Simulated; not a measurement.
# AlGaAs2: the cost of one run

Computed with an electronic-structure code (DFT r2SCAN, scalar-relativistic, plane waves, PAW, unless a step's input says otherwise).

1 further run of the same task is left out (set aside as unsound or not needed).

**1. The structure to begin with**

It takes space group R3m (No. 160, trigonal). Conventional cell: a = 4.011 Å, b = 4.011 Å, c = 19.638 Å, α = 90.00°, β = 90.00°, γ = 120.00°. Al (site symmetry 3m) is surrounded by 4 As at 2.45 to 2.46 Å. Around Ga (site symmetry 3m) lie 4 As at 2.46 Å. Around As (site symmetry 3m) lie 1 Al at 2.46 Å and 3 Ga at 2.46 Å. As (site symmetry 3m) has 3 Al at 2.45 Å and 1 Ga at 2.46 Å as nearest neighbours.

Coordinates:

```
Al Ga As
1.0
     2.00566    1.15797    6.54588
    -2.00566    1.15797    6.54588
     0.00000   -2.31594    6.54588
Al Ga As
1 1 2
Cartesian
  0.0000 0.0000 19.6329
  0.0000 0.0000 9.8213
  0.0000 0.0000 2.4516
  0.0000 0.0000 12.2788
```

It goes back to an entry of the Materials Project, which need not be the stable form.

The cell is taken as given, not relaxed at this level.

**2. The reference cell**

Reference values: F = -14061.9897 eV; pressure 0.07 GPa; largest force 0.020 eV/Å; gap on the mesh 1.34 eV. It was computed beforehand with the settings of the runs below.

**3. Setting up an axial (c/a) deformation path**

At fixed volume and fractional coordinates, lengths along (0.000, 0.000, 1.000) are scaled against those across it; ρ is that ratio over its starting value.

**4. ρ = 0.850**

input.yaml reads:

```yaml
crystal:
  lattice:
    - [2.1173109736, 1.2224300605, 5.8737286245]
    - [-2.1173109736, 1.2224300605, 5.8737286245]
    - [0.0, -2.4448601211, 5.8737286245]
  atoms:
    - { symbol: Al, position: [0.99975888, 0.99975888, 0.99975888] }
    - { symbol: Ga, position: [0.50012895, 0.50012895, 0.50012895] }
    - { symbol: As, position: [0.12484424, 0.12484424, 0.12484424] }
    - { symbol: As, position: [0.62526893, 0.62526893, 0.62526893] }
basis:
  ecutwfc: 500
kpoints:
  mp_grid: { grid: [12, 12, 12] }
hamiltonian:
  xc: r2scan
scf:
  occupations: { method: gaussian, width: 0.05 }
output:
  forces: true
  stress: true
  eigenvalues: true
```

Command:

```
> dft run input.yaml --threads 1 --pin off --max-ram 2560MiB --backend cpu --events-out ev --progress --plain --runs-dir out
```

**Question.** How long does this run take on 1 thread of Arm Neoverse V2, shared host, and how much memory does it need?

About 100 s, with a peak of 0.82 GiB.
